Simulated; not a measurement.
How Si answers to pressure

```cif
data_structure
_symmetry_space_group_name_H-M 'P 1'
_symmetry_Int_Tables_number 1
_cell_length_a 3.8493
_cell_length_b 3.8493
_cell_length_c 3.8493
_cell_angle_alpha 60.000
_cell_angle_beta 60.000
_cell_angle_gamma 60.000
_cell_volume 40.33
loop_
_atom_site_label
_atom_site_type_symbol
_atom_site_fract_x
_atom_site_fract_y
_atom_site_fract_z
_atom_site_occupancy
Si1 Si 0.75000 0.75000 0.75000 1
Si2 Si 0.50000 0.50000 0.50000 1
```

The runs use the primitive cell with vectors (0.000, 2.722, 2.722), (2.722, 0.000, 2.722), (2.722, 2.722, 0.000) Å, to which the k mesh refers.

The cell is the one relaxed in the Materials Project (mp-149), not relaxed further here; entries there can be hypothetical.

Computed with DFT, r2SCAN, all-electron LAPW, scalar-relativistic.

Sampling and basis: a Γ-centred 10×10×10 k mesh, Fermi–Dirac smearing of 0.02 eV, basis error target 0.5 meV/atom, no spin polarisation.

The cell is scaled evenly with fractional coordinates held. Semilocal gaps are too small, but their slopes carry over better.

```
V/V(cell)  P (GPa)  gap on the k mesh (eV)
   0.9800     2.07                   0.747
   1.0000     0.03                   0.781
   1.0200    -1.81                   0.813
   1.0600    -4.95                   0.872
```

Task: From the rows at 0.9800 and 1.0200, what is the bulk modulus at the cell's volume?

Result: B = −ΔP/Δln V = −[(-1.81) − (2.07)]/0.04001 = 97.0 GPa.

Task: What are the gap's volume deformation potential and pressure coefficient?

Result: dEg/dln V = (0.813 − 0.747)/0.04001 = 1.65 eV, and dEg/dP = −(dEg/dln V)/B = -17 meV/GPa: pressure narrows the gap.

Task: Predict the row at V/V(cell) = 0.9405. How far is a linear estimate of P off?

Result: P = 6.78 GPa, gap 0.674 eV. The linear estimate P(cell) − B ln(V/V(cell)) = 5.98 GPa misses by 0.80 GPa, since the modulus grows under compression.

Run times: 5 timed runs behind this (inputs of 2 atoms) took 5.7 to 8.1 s of wall time each (median 5.8 s), on one thread (processor not recorded). The program was a development build.
